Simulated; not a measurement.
# How much does the functional matter for the cell of BaIrO₃?

The starting cell is an entry of the Crystallography Open Database (1989):

```
CELL_PARAMETERS angstrom
4.10090 0.00000 0.00000
0.00000 4.10090 0.00000
0.00000 0.00000 4.10090
ATOMIC_POSITIONS crystal
Ba 0.50000 0.50000 0.50000
Ir 0.00000 0.00000 0.00000
O 0.50000 0.00000 0.00000
O 0.00000 0.50000 0.00000
O 0.00000 0.00000 0.50000
```

Atoms and cell were relaxed at zero pressure with plane-wave PAW DFT (one set of PAW datasets, made under PBE, for all functionals; 420 eV, r2SCAN 500 eV; 8×8×8 Γ-centred mesh, fermi-dirac occupations of width 0.100 eV; no spin polarisation, no spin-orbit coupling, no dispersion correction), keeping the symmetry (Pm-3m, No. 221).

Which functional gives the smallest cell, and how wide is the spread?

The relaxed conventional cells:

```csv
functional,a (Å),volume (Å³/atom),formation energy (eV/atom)
LDA,3.967,12.49,-1.868
PBEsol,4.004,12.84,-1.588
PBE,4.063,13.41,-1.474
r2SCAN,4.028,13.07,-1.704
the entry,4.101,13.79,–
```

LDA gives the smallest volume and PBE the largest, 7.4 % more, the usual order, since LDA overbinds and PBE's gradient terms loosen the lattice. Against the entry's volume: LDA -9.5 %, PBEsol -6.9 %, PBE -2.8 %, r2SCAN -5.3 %. No verdict is drawn from this: the entry lies outside the span from LDA to PBE, so the entry may be off as well as the functionals. The formation energies span 0.39 eV an atom, lowest under LDA.

Caveats: each relaxation keeps the start's symmetry, so a distorted cell may lie lower; computed cells are at 0 K with fixed nuclei, while the entry holds thermal expansion, often some tenths of a per cent in volume and more in soft crystals; no spin-orbit coupling, which moves formation energies of heavy elements; the relaxed cell lies far from the entry, by an error of the functional or of the entry; formation energies are at zero smearing against the elements' usual phases under the same functional, gases as free molecules, uncorrected; no spin was allowed, so a state with moments may lie lower.

Run times: 5 timed runs behind this (inputs of 5 atoms) took 7.8 to 41 s of wall time each (median 8.3 s), on 2 threads of Intel Xeon 6975P-C (Granite Rapids) or Intel Xeon Platinum 8259CL (Skylake/Cascade Lake). Launch command: `dft run input.yaml --threads 2 --pin off --max-ram 5632MiB --backend cpu --events-out ev --progress --plain --runs-dir out`. The hosts were shared, and the program was a development build.
